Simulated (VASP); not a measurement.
Runs of VASP 6.6.1 on TlF. All rows change the cell; the cell of one of them follows. The structure is orthorhombic, space group Cmme (No. 67). Conventional cell: a = 5.099 Å, b = 5.600 Å, c = 6.123 Å, α = 90.00°, β = 90.00°, γ = 90.00°. Tl (site symmetry mm2) has 3 F at 2.43 to 2.64 Å as nearest neighbours. F (site symmetry mm2) is surrounded by 3 Tl at 2.43 to 2.64 Å. 

```tsv
cell	gap on the mesh (eV)	pressure (GPa)	largest force (eV/Å)
strain +0.0937 x Voigt [0, 0, 0, 0, 0, 1], atoms carried along	2.93	-3.5	0.24
strain +0.1125 x Voigt [0, 0, 0, 0, 0, 1], atoms carried along	2.92	-3.3	0.21
strain +0.0562 x Voigt [0, 0, 0, 0, 0, 1], atoms carried along	2.95	-3.9	0.28
strain +0.1312 x Voigt [0, 0, 0, 0, 0, 1], atoms carried along	2.91	(a)	(b)
```

Alike in all rows: task single point; level LDA; potentials or basis VASP PAW LDA potentials, release 64 (Tl_d, F); no spin polarisation; k mesh 6 × 6 × 4; cutoff (eV) 520; smearing gaussian 0.05 eV.

Task: Fill in the values left out.

Result: (a) -3.0; (b) 0.18.

Caveats: spin-orbit coupling is left out, which as a rule narrows the gap of such compounds by several tenths of an eV.

A k mesh can miss the band edges, and the runs leave out spin-orbit coupling on Tl.

Run times: 4 timed runs behind this (LDA single point; inputs of 4 atoms) needed 65 to 90 s of wall time each, on one MPI rank of Intel Xeon Platinum 8259CL (Skylake/Cascade Lake). Launch command: `mpirun -np 1 vasp_std > vasp.out`. The hosts were shared with other jobs.
